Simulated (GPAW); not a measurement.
A run of GPAW 26.7.0 is set up as follows.

The input run.py:

```python
from ase import Atoms
from ase.filters import FrechetCellFilter
from ase.io import write
from ase.optimize import BFGS
from gpaw import GPAW, PW, setup_paths

setup_paths.insert(0, '.')

atoms = Atoms(['Ti', 'Ti', 'P', 'P'],
              cell=[[4.2339101657, 0.0, 0.0],
                    [-2.1169550828, 3.6666737608, 0.0],
                    [0.0, 0.0, 4.870924]],
              scaled_positions=[[0.3333333333, 0.6666666667, 0.25],
                                [0.6666666667, 0.3333333333, 0.75],
                                [0.6666666667, 0.3333333333, 0.25],
                                [0.3333333333, 0.6666666667, 0.75]],
              pbc=True)

calc = GPAW(mode=PW(600),
            xc='PBEsol',
            kpts={'size': (5, 5, 4), 'gamma': True},
            occupations={'name': 'fermi-dirac', 'width': 0.05},
            nbands=33,
            convergence={'density': 1e-05, 'forces': 0.0001},
            maxiter=150,
            txt='gpaw.txt')
atoms.calc = calc
opt = BFGS(FrechetCellFilter(atoms), trajectory='relax.traj', logfile='-')
done = opt.run(fmax=0.02, steps=60)
calc.write('gs.gpw')
write('result.traj', atoms)
print('Converged:', done)
print('Cell:', atoms.cell.cellpar().round(4))
print('Volume:', round(atoms.get_volume(), 4))
print(atoms.get_scaled_positions().round(5))
```

Potentials or basis: PAW data sets generated in the run's folder for this functional, pw.

Launch:

```bash
$ gpaw-setup -f PBEsol P Ti
$ OMP_NUM_THREADS=1 python run.py
```

**Question.** Estimate the band gap on the k mesh.

**Answer.** None (metal or under the smearing width).

**Question.** Estimate the relaxed volume.

**Answer.** 18.32 Å³/atom.

Final structure:
```yaml
crystal:
  lattice:
    - [4.18731, 0.00000, 0.00000]
    - [-2.09365, 3.62632, 0.00000]
    - [0.00000, 0.00000, 4.82664]
  atoms:
    - { symbol: Ti, position: [0.33333, 0.66667, 0.25000] }
    - { symbol: Ti, position: [0.66667, 0.33333, 0.75000] }
    - { symbol: P, position: [0.66667, 0.33333, 0.25000] }
    - { symbol: P, position: [0.33333, 0.66667, 0.75000] }
```

Caveat: the real-space grid changes only in steps as the cell moves.

The PBEsol cell relaxation behind this (4 atoms in its input) took 2.2 min of wall time on one thread of Arm Neoverse V1. The host was shared, so the time is rough.
